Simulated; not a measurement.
Runs of the program on SiO2 (Cristobalite). The structure is tetragonal, space group P4_12_12 (No. 92). Conventional cell: a = 4.982 Å, b = 4.982 Å, c = 6.963 Å, α = 90.00°, β = 90.00°, γ = 90.00°. Around Si (site symmetry 2) lie 4 O at 1.60 to 1.61 Å. Around O (site symmetry 1) lie 2 Si at 1.60 to 1.61 Å.

```tsv
task	level	cell	k mesh	cutoff (eV)	points for each segment of the path	gap on the mesh (eV)	pressure (GPa)	relaxed volume (Å³/atom)	largest force (eV/Å)
single point	PBE	as given	4 × 4 × 3	420	-	5.76	6.3	-	0.41
band structure	PBE	as given	6 × 6 × 4	420	10	5.76	6.3	-	0.41
relaxation of cell and atoms	r2SCAN+D3(BJ)	relaxed	6 × 6 × 4	500	-	6.45	0.0	13.60	-
single point	PBE	as given	6 × 6 × 4	350	-	5.74	(b)	-	0.41
relaxation of cell and atoms	RPBE	relaxed	6 × 6 × 4	420	-	5.56	0.0	(a)	-
```

Alike in all rows: potentials or basis built-in PAW; no spin polarisation; smearing fermi-dirac 0.05 eV.

Question: Estimate the missing entries.

Answer: (a) 15.78; (b) 6.2.

Caveats: the cell was measured hot, at 340 K (some runs); the plane-wave basis is chosen anew once the cell has moved, so the energies of steps on either side of that aren't comparable (some runs); the PAW data sets come from PBE, with cores solved anew for the run's functional, which leaves a small shift of forces and pressure (some runs); odd divisions of the mesh miss points on the zone boundary, where band edges often lie, so the gap on the mesh can be too wide (some runs); the dispersion damping was fitted for another functional or another form of the correction (some runs); the pressure holds a Pulay correction of +5.6 GPa for the finite cutoff (some runs); the cutoff lies under the one recommended for these potentials (some runs).

A k mesh can miss the band edges.

Wall time of the runs with 12 atoms in the input: PBE single point (2 runs), 3.5 to 4.7 s each; PBE band structure, 54 s; RPBE cell relaxation, 73 s; r2SCAN+D3(BJ) cell relaxation, 91 s. They ran on 4 threads of Arm Neoverse V1. Launch command: `dft run input.yaml --threads 4 --pin off --max-ram 11264MiB --backend cpu --events-out ev --progress --plain --runs-dir out`. This isn't a like-for-like benchmark. The hosts were shared with other jobs. The program was a development build.
